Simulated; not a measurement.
Li₃Sb: levels along high-symmetry lines

```
Li Sb
1.0
     0.00000    3.27950    3.27950
     3.27950    0.00000    3.27950
     3.27950    3.27950    0.00000
Li Sb
3 1
Direct
  0.50000 0.50000 0.50000
  0.25000 0.25000 0.25000
  0.75000 0.75000 0.75000
  0.00000 0.00000 0.00000
```

Atoms are numbered in the order listed.

The cell is COD entry 1011380, as deposited and not checked against the literature; nothing was relaxed. It is an old determination, and later ones may differ.

No spin–orbit coupling, which matters for the heavy atoms here.

These are results of DFT, PBE, all-electron LAPW, scalar-relativistic, not measurements.

The runs use a Γ-centred 11×11×11 k mesh, Fermi–Dirac smearing of 0.08 eV, basis error target 0.5 meV/atom, no spin polarisation.

Points in fractions of the reciprocal vectors of this cell: Γ (0, 0, 0), X (0.5, 0, 0.5), U (0.625, 0.25, 0.625), K (0.375, 0.375, 0.75), L (0.5, 0.5, 0.5), W (0.5, 0.25, 0.75). The path joins them by straight lines in the order Γ–X–U–K–Γ–L–W–X; legs that retrace an earlier one aren't tabulated. Energies are in eV from the top of the valence band.

(1) Is there a gap, and where are the band edges?

(2) List the levels between -5 and 2 eV at the symmetry points.

## Answers

(1) 0.71 eV, indirect from the line K (0.375, 0.375, 0.75)–Γ to X (0.5, 0, 0.5).

(2) 
Γ: -0.01 (×3)
X: -3.34, -2.15 (×2), 0.71
U: -3.06, -2.93, -1.77, 1.51
K: -3.06, -2.93, -1.77, 1.51
L: -3.81, -0.65 (×2)
W: -2.84 (×2), -2.49

Timing: the run behind this (4 atoms in its input) took 22 s of wall time on one thread of Arm Neoverse V2, with a peak memory of 0.35 GiB. Launch command: `dft run input.yaml --threads 1 --pin off --max-ram 3072MiB --backend cpu --events-out ev --progress --plain --runs-dir out`. The host was shared, and the program was a development build.
